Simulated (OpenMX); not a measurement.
# ZrSe2 (P-3m1) in OpenMX: a series of runs, part 2 of 2

OpenMX 3.8.5. Earlier steps stand in the parts before.

## 3. Band structure, PBE, non-collinear spin, zero start, spin-orbit coupling

The input, ZrSe2.dat:

```
System.CurrrentDirectory             ./
System.Name                          ZrSe2
DATA.PATH                            ./DFT_DATA13
level.of.stdout                      1
level.of.fileout                     0
Species.Number                       2
<Definition.of.Atomic.Species
  Zr  Zr7.0-s3p2d2           Zr_PBE13
  Se  Se7.0-s3p2d2           Se_PBE13
Definition.of.Atomic.Species>

Atoms.Number                         3
Atoms.SpeciesAndCoordinates.Unit     FRAC
<Atoms.SpeciesAndCoordinates
    1  Zr    0.0000000000    0.0000000000    0.0000000000   6.000  6.000     0.00    0.00    0.00    0.00  0  off
    2  Se    0.6666666667    0.3333333333    0.7500000000   3.000  3.000     0.00    0.00    0.00    0.00  0  off
    3  Se    0.3333333333    0.6666666667    0.2500000000   3.000  3.000     0.00    0.00    0.00    0.00  0  off
Atoms.SpeciesAndCoordinates>

Atoms.UnitVectors.Unit               Ang
<Atoms.UnitVectors
     3.7980000000    0.0000000000    0.0000000000
    -1.8990000000    3.2891644836    0.0000000000
     0.0000000000    0.0000000000    6.1920000000
Atoms.UnitVectors>

scf.XcType                           GGA-PBE
scf.SpinPolarization                 nc
scf.SpinOrbit.Coupling               on
scf.ElectronicTemperature            580.226
scf.energycutoff                     400.0
scf.maxIter                          100
scf.EigenvalueSolver                 band
scf.Kgrid                            7 7 5
scf.Mixing.Type                      rmm-diisk
scf.Init.Mixing.Weight               0.05
scf.Min.Mixing.Weight                0.001
scf.Max.Mixing.Weight                0.3
scf.Mixing.History                   25
scf.Mixing.StartPulay                8
scf.criterion                        1.0e-7
MD.Type                              nomd
Band.dispersion                      on
Band.Nkpath                          9
<Band.kpath
    9   0.000000  0.000000  0.000000    0.500000  0.000000  0.000000  G M
    5   0.500000  0.000000  0.000000    0.333333  0.333333  0.000000  M K
   10   0.333333  0.333333  0.000000    0.000000  0.000000  0.000000  K G
    5   0.000000  0.000000  0.000000    0.000000  0.000000  0.500000  G A
    9   0.000000  0.000000  0.500000    0.500000  0.000000  0.500000  A L
    5   0.500000  0.000000  0.500000    0.333333  0.333333  0.500000  L H
   10   0.333333  0.333333  0.500000    0.000000  0.000000  0.500000  H A
    5   0.500000  0.000000  0.500000    0.500000  0.000000  0.000000  L M
    5   0.333333  0.333333  0.000000    0.333333  0.333333  0.500000  K H
Band.kpath>
```

Potentials or basis: OpenMX 2013 PBE set, Zr7.0-s3p2d2, Se7.0-s3p2d2, grid cutoff 400 Ry.

Run with:

```console
$ openmx ZrSe2.dat -nt 1 > ZrSe2.std
```

ZrSe2.out:

```text
Required cutoff energy (Ryd) for 3D-grids = 400.0000
      Used cutoff energy (Ryd) for 3D-grids = 408.7435, 408.7435, 405.4737
  Num. of grids of a-, b-, and c-axes = 40, 40, 75

  Num.Grid1.    40
  Num.Grid2.    40
  Num.Grid3.    75

  Cell_Volume =    521.997000537409 (Bohr^3)
  GridVol     =      0.004349975004 (Bohr^3)
  Cell vectors (bohr) of the grid cell (gtv)
    gtv_a =  0.179429482616,  0.000000000000,  0.000000000000
    gtv_b = -0.089714741308,  0.155390490134,  0.000000000000
    gtv_c =  0.000000000000,  0.000000000000,  0.156015777617
    |gtv_a| =  0.179429482616
    |gtv_b| =  0.179429482617
    |gtv_c| =  0.156015777617

***********************************************************

***********************************************************
                  SCF history at MD= 1
***********************************************************

   SCF=   1  NormRD=  1.000000000000  Uele= -17.215216735822
   SCF=   2  NormRD=  1.559697065330  Uele= -17.276834548888
   SCF=   3  NormRD=  1.513629788278  Uele= -17.285673317282
   SCF=   4  NormRD=  0.776798400611  Uele= -17.435051493264
   SCF=   5  NormRD=  0.465597407236  Uele= -17.484021544619
   SCF=   6  NormRD=  0.324060931611  Uele= -17.480356842861
   SCF=   7  NormRD=  0.230163637900  Uele= -17.473881191675
   SCF=   8  NormRD=  0.095226541267  Uele= -17.469137554727
   SCF=   9  NormRD=  0.009471788896  Uele= -17.461326666081
   SCF=  10  NormRD=  0.013597551638  Uele= -17.451569179292
   SCF=  11  NormRD=  0.000970485990  Uele= -17.456423754949
   SCF=  12  NormRD=  0.000079611734  Uele= -17.456274024339
   SCF=  13  NormRD=  0.000008873454  Uele= -17.456227617813
   SCF=  14  NormRD=  0.000000786478  Uele= -17.456228489451
   SCF=  15  NormRD=  0.000000148154  Uele= -17.456229119755
   SCF=  16  NormRD=  0.000000041359  Uele= -17.456229084404

***********************************************************
        Total energy (Hartree) at MD = 1
***********************************************************

  Uele.        -17.456229084404

  Ukin.         20.699492117439
  UH0.        -684.103363122737
  UH1.           0.015066115435
  Una.         -36.565764931211
  Unl.          12.420481372444
  Uxc0.         -6.619058507448
  Uxc1.         -6.619058484516
  Ucore.       632.239620332873
  Uhub.          0.000000000000
  Ucs.           0.000000000000
  Uzs.           0.000000000000
  Uzo.           0.000000000000
  Uef.           0.000000000000
  UvdW           0.000000000000
  Utot.        -68.532585107721

  Note:
[... 19 lines left out ...]
  (see also PRB 72, 045121(2005) for the energy contributions)

  Chemical potential (Hartree)      -0.191575875093

***********************************************************
           Eigenvalues (Hartree) of SCF KS-eq.
***********************************************************

   Chemical Potential (Hatree) =  -0.19157587509284
   Number of States            =  24.00000000000005
   Eigenvalues

   kloop=0
   k1=  -0.42857 k2=  -0.42857 k3=  -0.40000

    1   -2.01915767497448
    2   -2.01915767497447
    3   -1.25766593684776
    4   -1.25766593682599
    5   -1.19532786623065
    6   -1.19532786621612
[... 69 lines left out ...]
   35    0.04687771959140
   36    0.04687771959285
   [... 78 higher levels ...]

   [... 120 further k-points ...]

   kloop=122
   k1=   0.00000 k2=  -0.00000 k3=   0.00000

    1   -2.01968970682615
    2   -2.01968970682614
    3   -1.25589482655797
    4   -1.25589482655796
    5   -1.19293765678542
    6   -1.19293765678542
[... 28 lines left out ...]
   35   -0.00580841266795
   36   -0.00580841266767
   [... 78 higher levels ...]

   [... 121 further k-points ...]

   kloop=244
   k1=   0.42857 k2=   0.42857 k3=   0.40000

    1   -2.01915767495651
    2   -2.01915767495650
    3   -1.25766593672359
    4   -1.25766593670181
    5   -1.19532786625171
    6   -1.19532786623716
[... 28 lines left out ...]
   35    0.02659377594472
   36    0.02659377594928
   [... 78 higher levels ...]

***********************************************************
                   Mulliken populations
***********************************************************

   Total spin moment (muB)   0.000000000   Angles (Deg) 176.518376090  -22.482763075

               Up       Down      Sum      Diff        theta      phi
    1   Zr   5.61858  5.61858  11.23716   0.00000    89.99999  -29.99705
    2   Se   3.19071  3.19071   6.38142   0.00000    90.00008  149.55528
    3   Se   3.19071  3.19071   6.38142   0.00000    90.00007  150.45061

 Sum of MulP: up   =    12.00000 down          =    12.00000
              total=    24.00000 ideal(neutral)=    24.00000

  Decomposed Mulliken populations

    1   Zr          Up spin      Down spin     Sum           Diff           Angles(Deg)
            multiple
  s           0    0.997560683  0.997560679   1.995121362   0.000000003    90.0004  -30.1908
   sum over m      0.997560683  0.997560679   1.995121362   0.000000003
  s           1    0.181433065  0.181431604   0.362864670   0.000001461    90.0000  -30.0006
   sum over m      0.181433065  0.181431604   0.362864670   0.000001461
  s           2    0.000498268  0.000498196   0.000996464   0.000000072    90.0000  150.0251
   sum over m      0.000498268  0.000498196   0.000996464   0.000000072
   sum over m+mul  1.179492015  1.179490480   2.358982495   0.000001536
  px          0    0.993796636  0.993796107   1.987592743   0.000000529    90.0000  -36.6098
  py          0    0.993810812  0.993810745   1.987621556   0.000000067    90.0000   83.8422
  pz          0    0.993978504  0.993978404   1.987956908   0.000000100    90.0000  149.9711
   sum over m      2.981585952  2.981585256   5.963171208   0.000000696
  px          1    0.099533073  0.098353921   0.197886994   0.001179152    90.0000  -89.9728
  py          1    0.099579941  0.098400908   0.197980849   0.001179032    90.0000   90.0171
  pz          1    0.103434562  0.103434520   0.206869082   0.000000042    89.9999  -29.3837
[... 66 lines left out ...]
  d3z^2-r^2   0    0.013027455  0.013027350   0.026054806   0.000000105    90.0000  -29.8193
  dx^2-y^2    0    0.009138787  0.008896448   0.018035235   0.000242338    90.0000   89.9938
  dxy         0    0.009151414  0.008909125   0.018060539   0.000242289    90.0000  269.9739
  dxz         0    0.011309207  0.011109919   0.022419126   0.000199288    90.0000   90.0310
  dyz         0    0.011303032  0.011103815   0.022406848   0.000199217    90.0000  269.9953
   sum over m      0.053929895  0.053046657   0.106976553   0.000883238
  d3z^2-r^2   1   -0.000197789 -0.000197832  -0.000395621   0.000000043    90.0000  -30.0586
  dx^2-y^2    1   -0.002165185 -0.002268705  -0.004433890   0.000103520    90.0000  269.9418
  dxy         1   -0.002161061 -0.002264602  -0.004425663   0.000103541    90.0000   89.9619
  dxz         1    0.001604973  0.001397264   0.003002237   0.000207709    89.9999  269.9267
  dyz         1    0.001608919  0.001401007   0.003009926   0.000207912    90.0001   90.0240
   sum over m     -0.001310144 -0.001932868  -0.003243011   0.000622724
   sum over m+mul  0.052619752  0.051113790   0.103733541   0.001505962

***********************************************************
                     Orbital moments
***********************************************************

   Total Orbital Moment (muB)   0.000000000   Angles  (Deg) 179.557520886  153.985817119

          Orbital moment (muB)   theta (Deg)  phi (Deg)
    1   Zr   0.00000             2.63878  -25.61218
    2   Se   0.00000            90.00202   60.00002
    3   Se   0.00000            90.00200  239.99997

  Decomposed Orbital Moments

    1   Zr         Orbital Moment(muB)    Angles (Deg)
            multiple
  s           0    0.000000000           90.0000    0.0000
   sum over m      0.000000000           90.0000    0.0000
  s           1    0.000000000           90.0000    0.0000
   sum over m      0.000000000           90.0000    0.0000
  s           2    0.000000000           90.0000    0.0000
   sum over m      0.000000000           90.0000    0.0000
  px          0    0.000000000           90.0000    0.0000
  py          0    0.000000000           90.0000    0.0000
  pz          0    0.000000000           90.0000    0.0000
   sum over m      0.000000000           90.0000    0.0000
  px          1    0.000000000          178.6031    0.0000
  py          1    0.000000000          172.7073    0.0000
  pz          1    0.000000000           90.0000    0.0000
   sum over m      0.000000000          172.5772  169.2026
[... 57 lines left out ...]
   sum over m      0.000000000           89.9344  239.9997
  d3z^2-r^2   0    0.000000002           90.0000   60.0000
  dx^2-y^2    0    0.000000000           89.9941  167.8030
  dxy         0    0.000000000           89.9944    9.8308
  dxz         0    0.000000002           89.9996   87.8020
  dyz         0    0.000000001           89.9993    0.7023
   sum over m      0.000000005           89.9995   60.0000
  d3z^2-r^2   1    0.000000003           90.0000  240.0000
  dx^2-y^2    1    0.000000001           90.0010  238.9437
  dxy         1    0.000000001           90.0011  241.0792
  dxz         1    0.000000004           90.0001  260.2180
  dyz         1    0.000000003           90.0001  208.0718
   sum over m      0.000000012           90.0003  240.0000

***********************************************************
       xyz-coordinates (Ang) and forces (Hartree/Bohr)
***********************************************************

<coordinates.forces
  3
    1    Zr     0.00000   0.00000   0.00000   0.000000000046  0.000000000002 -0.000000000000
    2    Se     1.89900   1.09639   4.64400  -0.000064112059  0.000070154584 -0.012253750986
    3    Se    -0.00000   2.19278   1.54800   0.000064112010 -0.000070154593  0.012253750986
coordinates.forces>

***********************************************************
       Fractional coordinates of the final structure
***********************************************************

     1     Zr     0.00000000000000   0.00000000000000   0.00000000000000
     2     Se     0.66666666670000   0.33333333330000   0.75000000000000
     3     Se     0.33333333330000   0.66666666670000   0.25000000000000
```

Results:

* Free energy: -1864.8686 eV
* Largest force: 0.630 eV/Å
* Band gap on the k mesh: 0.14 eV, indirect (least direct gap 0.76 eV)
* Band gap along the path: 0.10 eV, indirect (least direct gap 0.76 eV)
* Net moment: 0.00 μB per cell
* Mulliken charges: Zr +0.76; Se -0.38 e

Forces in eV/Å, atoms in the order of the input:
```
Zr   0.000  0.000  0.000
Se  -0.003  0.004 -0.630
Se   0.003 -0.004  0.630
```

Levels at the corners of the path, in eV from the valence-band top:
| point | band 22 | band 23 | band 24 | band 25 | band 26 | band 27 |
| --- | --- | --- | --- | --- | --- | --- |
| Γ | -0.05 | 0.00 | 0.00 | 0.76 | 0.76 | 0.77 |
| M | -2.35 | -1.55 | -1.55 | 0.29 | 0.29 | 2.22 |
| K | -2.53 | -1.98 | -1.98 | 1.44 | 1.44 | 2.30 |
| Γ | -0.05 | 0.00 | 0.00 | 0.76 | 0.76 | 0.77 |
| A | -0.53 | -0.23 | -0.23 | 0.73 | 0.73 | 0.74 |
| L | -1.38 | -1.06 | -1.06 | 0.10 | 0.10 | 2.22 |
| H | -2.24 | -2.20 | -2.20 | 1.50 | 1.50 | 1.92 |
| A|L | -0.53 | -0.23 | -0.23 | 0.73 | 0.73 | 0.74 |
| M|K | -2.35 | -1.55 | -1.55 | 0.29 | 0.29 | 2.22 |
| H | -2.24 | -2.20 | -2.20 | 1.50 | 1.50 | 1.92 |

Caveat: Mulliken charges move with the basis; total energies with and without spin-orbit coupling shouldn't be compared in this program; the basis of atomic orbitals isn't converged, which shifts pressures, moduli and gaps.

## 4. Against experiment

Step 2. Measured gap of ZrSe2: 1.2 eV (indirect; quoted in “Stress-Tuned Optical Transitions in Layered 1T-MX2 (M= Hf, Zr, Sn; X= S, Se) Crystals”, 2022, arxiv:2210.12074). This calculation gives 0.24 eV (-0.96 eV). Spin-orbit coupling on Se, Zr is left out. The value is that of PBE in an atomic basis (OpenMX 2013 PBE set, Zr7.0-s3p2d2, Se7.0-s3p2d2, grid cutoff 400 Ry), whose error adds to the functional's,, without temperature or zero-point motion. Semilocal functionals fall short of measured gaps as a rule.

Step 3. Measured gap of ZrSe2: 1.2 eV (indirect; quoted in “Stress-Tuned Optical Transitions in Layered 1T-MX2 (M= Hf, Zr, Sn; X= S, Se) Crystals”, 2022, arxiv:2210.12074). This calculation gives 0.10 eV (-1.10 eV). So large a miss can be the level of theory's own, or it may mean another phase, state or a wrong row. The value is that of PBE in an atomic basis (OpenMX 2013 PBE set, Zr7.0-s3p2d2, Se7.0-s3p2d2, grid cutoff 400 Ry), whose error adds to the functional's,, without temperature or zero-point motion. Semilocal functionals fall short of measured gaps as a rule.
